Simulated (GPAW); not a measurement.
**TiRh in GPAW: convergence with k mesh**

TiRh:

```xyz
2
Lattice="2.9880 0.0000 0.0000 0.0000 2.9880 0.0000 0.0000 0.0000 3.3500" Properties=species:S:1:pos:R:3 pbc="T T T"
Rh    0.0000    0.0000    0.0000
Ti    1.4940    1.4940    1.6750
```

- Program: GPAW 26.7.0
- Task: convergence study
- Functional: LDA
- Potentials or basis: the program's PAW data sets (release 1.2.1) made for this functional
- Cutoff: 600 eV
- Basis: pw
- k mesh: 2 × 2 × 2
- Occupations: fermi-dirac, width 0.05 eV
- Spin: no spin polarisation

These are the settings of the first run; the series varies k mesh, with any setting tied to it.

Hardware: 1 thread of Arm Neoverse V2, on a shared host.

**Question.** The values tried are 2 × 2 × 2, 3 × 3 × 3, 4 × 4 × 4, 5 × 5 × 4, 6 × 6 × 5, 7 × 7 × 6, 8 × 8 × 7, 10 × 10 × 9, 12 × 12 × 11, loosest first. From which on does the pressure stay within 0.1 GPa of the tightest run that finished?

**Answer.** From 8 × 8 × 7 on.

| k mesh | energy less the tightest run, at zero smearing (meV/atom) | pressure (GPa) | SCF cycles | CPU time (s) | peak memory (GiB) |
| --- | --- | --- | --- | --- | --- |
| 2 × 2 × 2 | 653.06 | -7.85 | 12 | 4.3 | 0.14 |
| 3 × 3 × 3 | -95.12 | -12.35 | 11 | 4.3 | 0.14 |
| 4 × 4 × 4 | 7.88 | -11.38 | 11 | 9.5 | 0.15 |
| 5 × 5 × 4 | -35.13 | -11.52 | 12 | 9.2 | 0.15 |
| 6 × 6 × 5 | 24.57 | -10.79 | 12 | 14 | 0.15 |
| 7 × 7 × 6 | -3.83 | -11.45 | 11 | 18 | 0.16 |
| 8 × 8 × 7 | -1.81 | -11.34 | 12 | 27 | 0.17 |
| 10 × 10 × 9 | -0.46 | -11.35 | 11 | 44 | 0.19 |
| 12 × 12 × 11 | 0.00 | -11.26 | 11 | 71 | 0.24 |

Against the tightest run, the energy stays within 1 meV/atom from 10 × 10 × 9 on. Meshes of other sizes hit other points, so gaps and Fermi surfaces needn't settle smoothly. The tightest run that finished is the yardstick and may itself not be fully converged.
